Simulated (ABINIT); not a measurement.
Runs of ABINIT 10.8.3 (patched build) on PrSb. Symmetry: Fm-3m, No. 225, cubic system. Conventional cell: a = 6.361 Å, b = 6.361 Å, c = 6.361 Å, α = 90.00°, β = 90.00°, γ = 90.00°. Around Pr (site symmetry m-3m) lie 6 Sb at 3.18 Å. Sb (site symmetry m-3m) has 6 Pr at 3.18 Å as nearest neighbours. 

```tsv
level	potentials or basis	k mesh	cutoff (eV)	fine-grid cutoff	mesh quality	gap on the mesh (eV)	pressure (GPa)	moment (μB)
LDA	JTH PAW LDA v2.0	3 × 3 × 3	680	1278.94 eV	coarse	none	-3.4	1.98
PBEsol	JTH PAW PBE v2.0	3 × 3 × 3	544	1088.46 eV	coarse	none	-1.6	2.01
PBEsol	JTH PAW PBE v2.0	4 × 4 × 4	544	1088.46 eV	coarse	none	-1.6	1.98
LDA	JTH PAW LDA v2.0	6 × 6 × 6	680	1278.94 eV	not flagged	none	-3.4	1.98
LDA	JTH PAW LDA v2.0	4 × 4 × 4	680	1278.94 eV	coarse	none	(a)	1.97
```

Alike in all rows: task single point; spin collinear, ferromagnetic start; cell as given; smearing fermi-dirac 0.05 eV.

Task: Fill in the values left out.

Result: (a) -3.7.

Caveats: some runs use coarse meshes; the magnetic or orbital state may not be the lowest; spin-orbit coupling is left out, which moves the levels of the heavy elements; without U or exact exchange the f levels are misplaced, which can close gaps and shift moments and volumes; the PAW data sets were made with another functional, which shifts forces and pressure a little (some runs).

A k mesh can miss the band edges, and the runs leave out spin-orbit coupling on Pr, Sb.

A gap of «none» marks a metal or a gap under the smearing width.

Runs at the PBE level aren't shown here.

Wall times with 2 atoms in the input: PBEsol single point (2 runs), 47 to 71 s each; LDA single point (3 runs), 32 s to 2.3 min each. They ran on one thread of Intel Xeon 6975P-C (Granite Rapids). Launch command: `abinit run.abi > log 2>&1`. Each time covers all that its run computed. The hosts were shared with other jobs, which can slow a run.
